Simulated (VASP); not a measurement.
# Ti2O (P-3m1) in VASP: further runs, part 3 of 3

VASP 6.6.1. The steps go on from the part before.

### Step 6. Relaxation of the atoms, PBE+ULG (volume scaled by 0.96)

INCAR reads:

```
  PREC = Accurate
  ENCUT = 500
  EDIFF = 1E-6
  ISMEAR = -5
  SIGMA = 0.05
  LREAL = F
  LASPH = T
  NELM = 100
  ALGO = Normal
  ISIF = 2
  LWAVE = F
  LCHARG = F
  GGA = PE
  IVDW = 3
  IBRION = 2
  NSW = 40
  EDIFFG = -0.01
```

KPOINTS reads:

```
regular mesh
0
Gamma
  10 10 6
```

POSCAR reads:

```
Ti2O
1.0
    2.8799438119      0.0000000000      0.0000000000
   -1.4399719060      2.4941045026      0.0000000000
    0.0000000000      0.0000000000      4.6493030025
Ti O
2 1
Cartesian
   -0.0000000002      1.6627363351      3.3533562836
    1.4399719061      0.8313681675      1.2959467189
    0.0000000000      0.0000000000      0.0000000000
```

Potentials or basis: VASP PAW PBE potentials, release 64 (Ti, O).

Run with:

```sh
$ cat potpaw_PBE.64/Ti/POTCAR potpaw_PBE.64/O/POTCAR > POTCAR
$ mpirun -np 1 vasp_std > vasp.out
```

OUTCAR:

```text
PREC = Accurate
   ENCUT = 500
   EDIFF = 1E-6
   ISMEAR = -5
   LREAL = F
   LASPH = T
   NELM = 100
   ISIF = 2
   GGA = PE
   IVDW = 3
   IBRION = 2
   NSW = 40
   EDIFFG = -0.01
  IVDW =   3

 ion  position               nearest neighbor table
   1  0.333  0.667  0.721-   3 2.11   3 2.11   3 2.11   2 2.65   2 2.65   2 2.65   2 3.08   2 3.08
                             2 3.08
   2  0.667  0.333  0.279-   3 2.11   3 2.11   3 2.11   1 2.65   1 2.65   1 2.65   1 3.08   1 3.08
                             1 3.08
   3  0.000  0.000  0.000-   1 2.11   2 2.11   1 2.11   2 2.11   2 2.11   1 2.11

  LATTYP: Found a hexagonal cell.
 ALAT       =     2.8799438119
 C/A-ratio  =     1.6143728163

  Lattice vectors:

 A1 = (   2.8799438119,   0.0000000000,   0.0000000000)
 A2 = (  -1.4399719060,   2.4941045026,   0.0000000000)
 A3 = (   0.0000000000,   0.0000000000,   4.6493030025)

Analysis of symmetry for initial positions (statically):
=====================================================================
 Subroutine PRICEL returns:
 Original cell was already a primitive cell.

 Routine SETGRP: Setting up the symmetry group for a
 hexagonal supercell.

 Subroutine GETGRP returns: Found 12 space group operations
 (whereof 12 operations were pure point group operations)
 out of a pool of 24 trial point group operations.

The static configuration has the point symmetry D_3d.

Analysis of symmetry for dynamics (positions and initial velocities):
=====================================================================
 Subroutine PRICEL returns:
 Original cell was already a primitive cell.

 Routine SETGRP: Setting up the symmetry group for a
 hexagonal supercell.

 Subroutine GETGRP returns: Found 12 space group operations
 (whereof 12 operations were pure point group operations)
 out of a pool of 24 trial point group operations.

The dynamic configuration has the point symmetry D_3d.

 Subroutine INISYM returns: Found 12 space group operations
 (whereof 12 operations are pure point group operations),
 and found     1 'primitive' translations

----------------------------------------------------------------------------------------

                                     Primitive cell

  volume of cell :      33.3954

[... 140 lines left out ...]
  Fermi-wavevector in a.u.,A,eV,Ry     =   1.225242  2.315372 20.425323  1.501219
  Thomas-Fermi vector in A             =   2.360287
   LORBIT       =      0    0 simple, 1 ext, 2 COOP (PROOUT), +10 PAW based schemes
   GGA     = PE    functional components
   LHFCALC =     F    Hartree Fock is set to
   AEXX    =    0.0000 exact exchange contribution
   IVDW    =     3    specifies the selected vdW correction
   LEPSILON=     F    determine dielectric tensor
   LRPA    =     F    only Hartree local field effects (RPA)
 conjugate gradient relaxation of ions
 non-spin polarized calculation
 Fermi weights with tetrahedron method with Bloechl corrections
  energy-cutoff  :      500.00
  volume of cell :       33.40
 maximum number of plane-waves:       860
 NGX is ok and might be reduce to    24
   NGX = 11   NGY = 11   NGZ = 17

--------------------------------------- Ionic step        1  -------------------------------------------

 number of electron      14.0000000 magnetization

 Free energy of the ion-electron system (eV)
  ---------------------------------------------------
  ext. energy  EPLUGINS =         0.00000000
  ---------------------------------------------------
  free energy    TOTEN  =       -25.65025454 eV

  energy without entropy =      -25.65025454  energy(sigma->0) =      -25.65025454

------------------------ aborting loop because EDIFF is reached ----------------------------------------

  ULGs method for vdW energy calculation

  Number of pair interactions contributing to vdW energy:   94014
[... 120 lines left out ...]
--------------------------------------- Ionic step        4  -------------------------------------------

 number of electron      14.0000000 magnetization

 Free energy of the ion-electron system (eV)
  ---------------------------------------------------
  ext. energy  EPLUGINS =         0.00000000
  ---------------------------------------------------
  free energy    TOTEN  =       -25.67402636 eV

  energy without entropy =      -25.67402636  energy(sigma->0) =      -25.67402636

 E-fermi :   5.5295     XC(G=0): -12.3031

 val. band max:        5.5758078150   @ k =   0.0000   0.0000   0.5000
 cond. band min:       5.3823384322   @ k =   0.3000   0.1000   0.3333
 fundamental gap:     -0.1934693828
 Fermi energy:         5.5294945585

 k-point     1 :       0.0000    0.0000    0.0000
  band No.  band energies     occupation
      1     -16.0930      2.00000
      2      -2.4302      2.00000
      3      -0.6483      2.00000
      4      -0.6483      2.00000
      5       1.9226      2.00000
      6       5.2563      2.00000
      7       5.7492      0.00000
      8       6.0030      0.00000
      9       6.0030      0.00000
     10       6.5759      0.00000
     11       6.5759      0.00000
[... 533 lines left out ...]
 k-point    40 :       0.2000    0.0000    0.3333
  band No.  band energies     occupation
      1     -15.8948      2.00000
      2      -2.2431      2.00000
      3      -1.6347      2.00000
      4      -0.7900      2.00000
      5       3.0745      2.00000
      6       4.2556      2.00000
      7       5.1738      2.01927
      8       5.9880     -0.01722
      9       6.0834      0.00000
     10       6.7521      0.00000
     11       7.5885      0.00000

 [... further k-points ...]

------------------------ aborting loop because EDIFF is reached ----------------------------------------

  ULGs method for vdW energy calculation

  Number of pair interactions contributing to vdW energy:   94020
[... 28 lines left out ...]
  FREE ENERGIE OF THE ION-ELECTRON SYSTEM (eV)
  ---------------------------------------------------
  free  energy   TOTEN  =       -25.7383632336 eV

  energy  without entropy=      -25.7383632336  energy(sigma->0) =      -25.73836323

 reached required accuracy - stopping structural energy minimisation
```

OSZICAR:

```text
N       E                     dE             d eps       ncg     rms          rms(c)
DAV:   1     0.797545355705E+02    0.79755E+02   -0.51884E+03  1584   0.117E+03
DAV:   2    -0.160986393908E+02   -0.95853E+02   -0.91326E+02  2091   0.222E+02
DAV:   3    -0.293052014702E+02   -0.13207E+02   -0.12999E+02  2186   0.861E+01
[... 33 lines left out ...]
DAV:   1    -0.256740218503E+02    0.47237E-04   -0.26544E-03  1590   0.320E-01    0.254E-02
DAV:   2    -0.256740243091E+02   -0.24588E-05   -0.22854E-05  2428   0.504E-02    0.146E-02
DAV:   3    -0.256740287401E+02   -0.44309E-05   -0.83900E-06  2249   0.232E-02    0.565E-03
DAV:   4    -0.256740273540E+02    0.13860E-05   -0.58390E-07   942   0.976E-03    0.439E-03
DAV:   5    -0.256740263560E+02    0.99808E-06   -0.12903E-06   892   0.813E-03
   4 F= -.25738363E+02 E0= -.25738363E+02  d E =-.237560E-01
```

Run time: 38 s. Hardware: 1 thread of Intel Xeon Platinum 8559C (Emerald Rapids), shared host; peak memory 0.17 GiB.

What came out:

* Free energy: -25.7384 eV
* Energy gained by relaxing: 7.9 meV/atom
* Ionic steps: 4
* Pressure after relaxing: 21.6 GPa
* Band gap on the k mesh: none (metal or under the smearing width)
* Dispersion energy per atom: -0.021 eV

The path:
```csv
step,energy change (eV),largest force (eV/Å),pressure (GPa)
1,0.0000,0.7172,20.93
2,-0.0235,0.1173,21.79
3,-0.0238,0.0294,21.65
4,-0.0238,0.0017,21.63
```

Final structure:
```xyz
3
Lattice="2.8799 0.0000 0.0000 -1.4400 2.4941 0.0000 0.0000 0.0000 4.6493" Properties=species:S:1:pos:R:3 pbc="T T T"
Ti    0.0000    1.6627    3.3829
Ti    1.4400    0.8314    1.2664
O     0.0000    0.0000    0.0000
```

Levels at points of the mesh, in eV from the Fermi level:
```tsv
k point	band 5	band 6	band 7	band 8	band 9	band 10
(0.00, 0.00, 0.00)	-3.61	-0.27	0.22	0.47	0.47	1.05
(0.50, 0.00, 0.00)	-2.97	-1.42	-0.45	1.23	1.82	3.10
(0.00, 0.00, 0.50)	-1.97	-1.57	0.05	0.05	1.36	2.07
(0.50, 0.00, 0.50)	-1.72	-1.40	-0.54	-0.52	0.92	2.96
```

Caveat: atom-pairwise D2, TS and ULG terms overbind metals; semilocal functionals often make such compounds metallic where correlation or magnetic order opens a gap, which also shifts bond lengths; pairwise dispersion overbinds metals, which lowers pressure and volume; tetrahedron occupations give inexact forces and stress in metals.

### Step 7. The reference run

An earlier run on the cell as given: functional PBE; potentials or basis VASP PAW PBE potentials, release 64 (Ti_sv, O); cutoff 520 eV; k mesh 10 × 10 × 6; occupations fermi-dirac, width 0.05 eV; no spin polarisation.

* Pressure: 12.1 GPa
* Largest force: 1.061 eV/Å
* Band gap on the k mesh: none (metal or under the smearing width)

### Step 8. Summary

```csv
task,level,potentials or basis,cell,k mesh,cutoff (eV),smearing,share of exact exchange,grid for exact exchange (PRECFOCK),mesh quality,gap on the mesh (eV),pressure (GPa),largest force (eV/Å)
single point,"HSE(alpha, omega)","VASP PAW PBE potentials, release 64 (Ti_sv, O)",as given,5 × 5 × 3,520,fermi-dirac 0.05 eV,0.05,Fast,coarse,none,10.9,0.99
single point,"HSE(alpha, omega)","VASP PAW PBE potentials, release 64 (Ti_sv, O)",as given,5 × 5 × 3,520,fermi-dirac 0.05 eV,0.1,Fast,coarse,none,9.7,0.94
single point,RPBE,"VASP PAW PBE potentials, release 64 (Ti, O)",as given,10 × 10 × 6,500,gaussian 0.05 eV,-,-,not flagged,none,15.2,0.69
relaxation of the atoms,PBE+ULG,"VASP PAW PBE potentials, release 64 (Ti, O)",atoms relaxed from: volume scaled by 0.96,10 × 10 × 6,500,tetrahedron,-,-,not flagged,none,21.6,-
single point,PBE,"VASP PAW PBE potentials, release 64 (Ti_sv, O)",as given,10 × 10 × 6,520,fermi-dirac 0.05 eV,-,-,not flagged,none,12.1,1.06
```

Alike in all rows: no spin polarisation.

Caveats: some runs use coarse meshes; semilocal functionals often make such compounds metallic where correlation or magnetic order opens a gap, which also shifts bond lengths (some runs); the PAW data sets were made with another functional, which shifts forces and pressure a little (some runs); so large a pressure means that the cell lies far from this level's equilibrium, or that cutoff or potentials fall short (some runs); the potentials were made for another functional, which shifts forces and pressure (some runs); atom-pairwise D2, TS and ULG terms overbind metals (some runs); pairwise dispersion overbinds metals, which lowers pressure and volume (some runs); tetrahedron occupations give inexact forces and stress in metals (some runs).

Absolute energies hang on the potentials; compare differences alone.
